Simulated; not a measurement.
## YCu under changes of volume

One of the cells (20.677 Å³/atom); the others are scaled copies at fixed shape and fractional positions:

```
CELL_PARAMETERS angstrom
3.45812 0.00000 0.00000
0.00000 3.45812 0.00000
0.00000 0.00000 3.45812
ATOMIC_POSITIONS crystal
Y 0.00000 0.00000 0.00000
Cu 0.50000 0.50000 0.50000
```

The cell comes from a database or a generator and needn't be the stable form of this composition.

| Quantity | Value |
| --- | --- |
| Program | unnamed code |
| Functional | PBE |
| Potentials or basis | built-in PAW |
| Cutoff | 420 eV (not typed: the program's choice for these potentials) |
| k mesh | 8 × 8 × 8 |
| Occupations | fermi-dirac, width 0.05 eV |
| Spin | no spin polarisation |

| volume (Å³/atom) | energy over the lowest point (meV/atom) | pressure (GPa) |
| --- | --- | --- |
| 19.436 | 31.32 | 6.7 |
| 19.850 | 16.85 | 4.7 |
| 20.264 | 7.10 | 3.0 |
| 20.677 | 1.62 | 1.4 |
| 21.091 | 0.00 | 0.0 |
| 21.504 | 1.88 | -1.3 |
| 21.918 | ? | ? |

Q: What does the run at 21.918 Å³/atom give?

A: Energy over the lowest point 6.93 meV/atom; pressure -2.5 GPa.

Worked out: A Birch-Murnaghan fit of order 3 (a polynomial in V^(-2/3)) to the other rows has its minimum at 21.07 Å³/atom with B0 = V·E''(V) = 69 GPa and B' = 4.0. It gives 6.95 meV/atom at 21.918 Å³/atom, against the run's 6.93, and -dE/dV = -2.5 GPa, against -2.5.

Energies are extrapolated to zero smearing.

Time and hardware: 7 timed runs behind this (PBE single point; inputs of 2 atoms) took 0.63 to 0.91 s of wall time each (median 0.68 s), on 2 threads of Arm Neoverse V2. Launch command: `dft run input.yaml --threads 2 --pin off --max-ram 5120MiB --backend cpu --events-out ev --progress --plain --runs-dir out`. The hosts were shared, and the program was a development build.
